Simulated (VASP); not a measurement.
**Cu3Sn in VASP: convergence with SIGMA**

Input of the first run (SIGMA 0.3 eV); the others differ in this setting and in those tied to it:

The input INCAR:

```
PREC     = Accurate       # precision mode
ENCUT    = 520            # plane-wave cutoff, eV
EDIFF    = 1E-6           # SCF threshold, eV
ISMEAR   = -1             # smearing method
SIGMA    = 0.3            # smearing width, eV
LREAL    = F              # projectors in reciprocal space
LASPH    = T              # aspherical terms in the spheres
NELM     = 60             # most SCF steps
ALGO     = Fast           # electronic algorithm
ISIF     = 2              # what is computed and relaxed
LWAVE    = F              # write WAVECAR
LCHARG   = F              # write CHGCAR
GGA      = PE             # functional
NBANDS   = 32             # bands
```

Contents of KPOINTS:

```
regular mesh
0
Gamma
  8 8 8
```

POSCAR

```
Cu3Sn
1.0
    0.0000000000      3.0830250000      3.0830250000
    3.0830250000      0.0000000000      3.0830250000
    3.0830250000      3.0830250000      0.0000000000
Sn Cu
1 3
Direct
    0.0000000000      0.0000000000      0.0000000000
    0.2500000000      0.2500000000      0.2500000000
    0.7500000000      0.7500000000      0.7500000000
    0.5000000000      0.5000000000      0.5000000000
```

Potentials or basis: VASP PAW PBE potentials, release 64 (Sn_d, Cu).

The run is started by

```console
$ cat potpaw_PBE.64/Sn_d/POTCAR potpaw_PBE.64/Cu/POTCAR > POTCAR
$ mpirun -np 1 vasp_std > vasp.out
```

The cell comes from a database or a generator and needn't be the stable form of this composition.

Hardware: 1 thread of Intel(R) Xeon(R) 6975P-C (Granite Rapids) (shared host).

| SIGMA | energy less the tightest run, at zero smearing (meV/atom) | pressure (GPa) | SCF cycles | CPU time (s) | peak memory (GiB) |
| --- | --- | --- | --- | --- | --- |
| 0.3 eV | 1.21 | 0.84 | 16 | 29 | 0.2 |
| 0.2 eV | -0.93 | 0.56 | 16 | 27 | 0.19 |
| 0.15 eV | -1.08 | 0.51 | 16 | 27 | 0.2 |
| 0.1 eV | -0.76 | 0.52 | 16 | 27 | 0.2 |
| 0.05 eV | -0.20 | 0.55 | 16 | 28 | 0.2 |
| 0.02 eV | 0.00 | 0.61 | 16 | 26 | 0.19 |
| 0.01 eV | 0.00 | 0.63 | 16 | 27 | 0.2 |

Against the tightest run, the energy stays within 1 meV/atom from 0.1 eV on; the pressure stays within 0.1 GPa from 0.05 eV on. Narrower smearing needs a denser k mesh, so at a fixed mesh the narrowest width isn't the most accurate. The tightest run that finished is the yardstick and may itself not be fully converged.
